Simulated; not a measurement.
**Si under changes of volume**

One of the cells (21.259 Å³/atom); the others are scaled copies at fixed shape and fractional positions:

```
CELL_PARAMETERS angstrom
-3.32544 3.32544 1.92239
3.32544 -3.32544 1.92239
3.32544 3.32544 -1.92239
ATOMIC_POSITIONS crystal
Si 0.82120 0.17880 0.00000
Si 0.17880 0.82120 0.00000
Si 0.82120 0.82120 0.64240
Si 0.17880 0.17880 0.35760
```

This isn't the form of Si at room conditions, which is diamond.

| Item | Value |
| --- | --- |
| Program | unnamed code |
| Functional | LDA |
| Potentials or basis | built-in PAW |
| Cutoff | 420 eV (not typed: the program's choice for these potentials) |
| k mesh | 8 × 8 × 8 |
| Occupations | fermi-dirac, width 0.05 eV |
| Spin | no spin polarisation |

| volume (Å³/atom) | energy over the lowest point (meV/atom) | pressure (GPa) | gap on the mesh (eV) | largest force (eV/Å) |
| --- | --- | --- | --- | --- |
| 19.983 | ? | ? | ? | ? |
| 20.409 | 2.15 | 1.8 | 0.11 | 0.035 |
| 20.834 | 0.00 | -0.1 | 0.15 | 0.004 |
| 21.259 | 2.65 | -1.8 | 0.15 | 0.024 |
| 21.684 | 9.62 | -3.4 | 0.15 | 0.051 |
| 22.109 | 20.45 | -4.8 | 0.15 | 0.076 |
| 22.534 | 34.75 | -6.0 | 0.14 | 0.099 |

Q: What does the run at 19.983 Å³/atom give?

A: Energy over the lowest point 9.61 meV/atom; pressure 3.9 GPa; gap on the mesh 0.04 eV; largest force 0.066 eV/Å.

Worked out: A Birch-Murnaghan fit of order 3 (a polynomial in V^(-2/3)) to the other rows has its minimum at 20.80 Å³/atom with B0 = V·E''(V) = 89 GPa and B' = 4.3 at fixed shape and positions, which overstates the stiffness. It gives 9.69 meV/atom at 19.983 Å³/atom, against the run's 9.61, and -dE/dV = 3.9 GPa, against 3.9.

Energies are extrapolated to zero smearing.

Caveats: the PAW data sets come from PBE, with cores solved anew for the run's functional, which leaves a small shift of forces and pressure.

A mesh can miss the band edges.

Time and hardware: 7 timed runs behind this (LDA single point; inputs of 4 atoms) took 3.1 to 4.6 s of wall time each (median 3.2 s), on 2 threads of Arm Neoverse N1. Launch command: `dft run input.yaml --threads 2 --pin off --max-ram 5632MiB --backend cpu --events-out ev --progress --plain --runs-dir out`. The hosts were shared, so the times are rough. The program was a development build.
